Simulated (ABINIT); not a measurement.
A run of ABINIT 10.8.3 (patched build) is set up as follows.

The input run.abi:

```
pp_dirpath "./"
pseudos "Ca.GGA_PBE-JTH.xml, F.GGA_PBE-JTH.xml"

acell 3*1.0
rprim
     6.6754613147     0.0000000000     0.0000000000
     0.0000000000     7.8753183511     0.0000000000
     0.0000000000     0.0000000000    11.2963632538
ntypat 2
znucl 20 9
natom 6
typat 1 1 2 2 2 2
xred
    -0.0191570000     0.8445940000     0.1928720000
    -0.0064870000     0.1460510000     0.7009220000
     0.5035250000     0.9255360000     0.4780230000
     0.0032170000     0.3631470000     0.3485980000
    -0.0013120000     0.6300520000     0.8514320000
     0.5036190000     0.0970190000     0.9743640000
chkprim 0
chksymtnons 0
tolsym 1.0e-6

ecut 23.0
pawecutdg 45.0
pawxcdev 0

kptopt 1
ngkpt 8 7 5
nshiftk 1
shiftk 0.0 0.0 0.0

ixc 11

nband 29
occopt 3
tsmear 0.05 eV

nstep 100
tolvrs 1.0e-9

iomode 3
prtwf 0
prtden 0
prteig 0
prtebands 0
enunit 1
```

Potentials or basis: JTH PAW PBE v2.0.

The run is started by

```bash
$ abinit run.abi > log 2>&1
```

What does it give for the band gap on the k mesh?

6.18 eV, indirect (least direct gap 6.51 eV).

Estimate the pressure.

0.0 GPa.

Estimate the largest force.

0.552 eV/Å.

Forces on the atoms (eV/Å):
```
Ca   0.104  0.245  0.484
Ca   0.098 -0.048 -0.284
F   -0.083 -0.237 -0.021
F   -0.023  0.114 -0.092
F    0.023  0.090 -0.124
F   -0.119 -0.164  0.038
```

Caveat: an odd mesh through Γ misses points on the zone boundary, where band edges often lie.

Cost: the PBE single point behind this (6 atoms in its input) took 11 min on one thread of Arm Neoverse V1. The host was shared with other jobs.
